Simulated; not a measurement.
Runs of the program on EuZn2As2. Symmetry: P-3m1, No. 164, trigonal system. Conventional cell: a = 4.207 Å, b = 4.207 Å, c = 7.088 Å, α = 90.00°, β = 90.00°, γ = 120.00°. Eu (site symmetry -3m) is surrounded by 6 As at 3.08 Å. As (site symmetry 3m) is surrounded by 4 Zn at 2.53 to 2.59 Å. Zn (site symmetry 3m) is surrounded by 4 As at 2.53 to 2.59 Å. The cell is a database's computed one.

```tsv
task	level	cell	smearing	pressure (GPa)	moment (μB)	relaxed volume (Å³/atom)	largest force (eV/Å)
relaxation of cell and atoms	BLYP+D3(BJ)	relaxed	fermi-dirac 0.05 eV	0.0	(a)	21.02	-
single point	PBE	as given	gaussian 0.015 eV	1.2	6.96	-	0.19
relaxation of cell and atoms	BLYP+D4	relaxed	fermi-dirac 0.05 eV	0.0	6.96	(b)	-
relaxation of cell and atoms	revPBE+D4	relaxed	fermi-dirac 0.05 eV	0.0	6.96	21.10	0.01
```

Alike in all rows: potentials or basis built-in PAW; spin collinear, ferromagnetic start; k mesh 7 × 7 × 4; cutoff (eV) 420.

Question: Estimate the missing entries.

Answer: (a) 6.95; (b) 21.73.

Caveats: a cell with one magnetic atom can't hold antiferromagnetic order, which such compounds often take; without U or exact exchange the f levels are misplaced, which can close gaps and shift moments and volumes; the plane-wave basis is chosen anew once the cell has moved, so the energies of steps on either side of that aren't comparable (some runs); the PAW data sets come from PBE, with cores solved anew for the run's functional, which leaves a small shift of forces and pressure (some runs).

Wall times with 5 atoms in the input: PBE single point, 4.3 s; BLYP+D4 cell relaxation, 14 s; revPBE+D4 cell relaxation, 14 s; BLYP+D3(BJ) cell relaxation, 16 s. They ran on 2 threads of AMD EPYC 9R45 (Zen 5). Launch command: `dft run input.yaml --threads 2 --pin off --max-ram 5632MiB --backend cpu --events-out ev --progress --plain --runs-dir out`. Each time covers all that its run computed. The hosts were shared with other jobs. The program was a development build.
